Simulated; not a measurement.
# BiF3: the change of pressure with volume scale

Periodic Kohn-Sham DFT of a crystal at fixed atoms, scaled to volume_scale times the given cell; pressure positive in compression, energy less spherical unpolarised free atoms, largest_vzz the field gradient of largest size among the nuclei. The results are calculated, by an electronic-structure code.

The cell before it is scaled or strained (space group Fm-3m, No. 225):
```
BiF3
1.0
      0.0000     2.8927     2.8927
      2.8927     0.0000     2.8927
      2.8927     2.8927     0.0000
Bi F
1 3
Direct
  0.00000 0.00000 0.00000
  0.50000 0.50000 0.50000
  0.25000 0.25000 0.25000
  0.75000 0.75000 0.75000
```

Settings of every row: method frozen-core PAW; functional LDA; relativity scalar; k mesh 8x8x8; filling fermi-dirac; smearing width 0.01 eV; wave cutoff 420 eV; paw set soft_2.

Atom start moment: 0 on all atoms.

Limits: PAW files made with PBE; no spin-orbit coupling on heavy atoms.

| row | volume scale | V (Å³/atom) | pressure (GPa) |
| --- | --- | --- | --- |
| 1 | 0.94 | 11.376 | -3.515 |
| 2 | 0.96 | 11.617 | -6.428 |
| 3 | 0.98 | 11.861 | -9.005 |
| 4 | 0.99 | 11.982 | -10.173 |
| 5 | 1 | 12.102 | -11.272 |
| 6 | 1.01 | 12.224 | -12.306 |
| 7 | 1.02 | 12.345 | ? |
| 8 | 1.04 | 12.585 | -15.04 |
| 9 | 1.06 | 12.829 | -16.588 |

Question: what pressure should row 7 give?

Worked fit of pressure. Take u = (V_r/V)^(2/3) − 1 with V_r = 12.042 Å³ an atom, which is twice the finite (Eulerian) strain; such expansions in the strain, on which the Birch-Murnaghan equation of state is built, carry the rest volume and the bulk modulus. The shown rows have u = 0.03866, 0.02424, 0.01015, 0.00334, -0.00331, -0.00995, -0.02898, -0.04133. Least squares give pressure = −10.733 + 164.772 × u + 560.34 × u² GPa; a straight line predicts inner rows, each left out in turn, worse (root mean square 0.29 against 0.012 GPa). The rows lie off it by 0.010, -0.018, -0.002, 0.003, 0.000, 0.011, -0.003, -0.002 (root mean square 0.0084 GPa). The withheld row has u = -0.01643, so the fit gives −10.733 + 164.772 × (-0.01643) + 560.34 × (-0.01643)² = -13.289 GPa.

The calculation gave -13.275 GPa. The fit lies 0.014 GPa (0.11 % of the column's range) below it; its largest miss of a shown row is 0.018 GPa.

Time and hardware: 9 timed runs behind this (inputs of 4 atoms) took 3.1 to 25 s of wall time each (median 3.6 s), on one thread of Arm Neoverse V1 or Arm Neoverse V2. Launch command: `dft run input.yaml --threads 1 --pin off --max-ram 4096MiB --backend cpu --events-out ev --progress --plain --runs-dir out`. The hosts were shared with other jobs. The program was a development build.
